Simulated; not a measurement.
# Calculated 25Mg NMR of the central transition for Mg2SnO4

Cell: a computed structure from the Materials Project (it need not be an observed phase).

```cif
data_Mg2SnO4
_symmetry_space_group_name_H-M 'Imma'
_symmetry_Int_Tables_number 74
_cell_length_a 6.0441
_cell_length_b 6.2228
_cell_length_c 8.6045
_cell_angle_alpha 90.000
_cell_angle_beta 90.000
_cell_angle_gamma 90.000
loop_
_atom_site_label
_atom_site_type_symbol
_atom_site_symmetry_multiplicity
_atom_site_Wyckoff_symbol
_atom_site_fract_x
_atom_site_fract_y
_atom_site_fract_z
Mg1 Mg 4 e 0.5000 0.7500 0.3618
Mg3 Mg 4 c 0.7500 0.2500 0.2500
Sn Sn 4 b 0.5000 0.0000 0.0000
O7 O 8 i 0.7663 0.2500 0.4966
O8 O 8 h 0.0000 0.4816 0.2641
```

One atom of each set is listed; the run and its k-mesh use a cell of 14 atoms with edges of 6.11, 6.11, 6.11 Å.

All values are calculated (DFT, r2SCAN, plane waves and PAW, scalar-relativistic, 500 eV cutoff, Γ-centred 6×6×6 k-points, Fermi–Dirac smearing 0.02 eV), not measured.

25Mg has I = 5/2 and Q = 199.4 mb (Pyykkö 2018); at 9.4 T its Larmor frequency is ν₀ = 24.5 MHz. Only the quadrupole interaction is simulated: positions count from each site's isotropic chemical shift, and shift anisotropy, dipolar and J coupling are left out.

(1) What does the 25Mg spectrum (static powder) show for each site?

Answers

(1) 

```tsv
site	first shell	C_Q (MHz)	η	P_Q (MHz)	δ_QIS (ppm)	breadth (kHz)
Mg1	4 O at 1.99–2.02 Å	-2.89	0.77	3.16	-99.9	18.1
Mg3	6 O at 2.09–2.12 Å	4.32	0.20	4.34	-188	28.0
```

δ_QIS = −(ν_Q²/30ν₀²)[I(I+1) − 3/4](1 + η²/3) × 10⁶ ppm with ν_Q = 3|C_Q|/[2I(2I−1)]; it falls as 1/B₀² in ppm, and the breadth as 1/B₀ in kHz.

Hardware: 1 thread of Intel Xeon 6975P-C (Granite Rapids) (x86_64; 48 cores open to the job, memory cap 2.5 GiB, no GPU), a shared host with a load of 0.4 a core. Wall time 38 s, CPU time 38 s, peak memory 1.1 GiB.
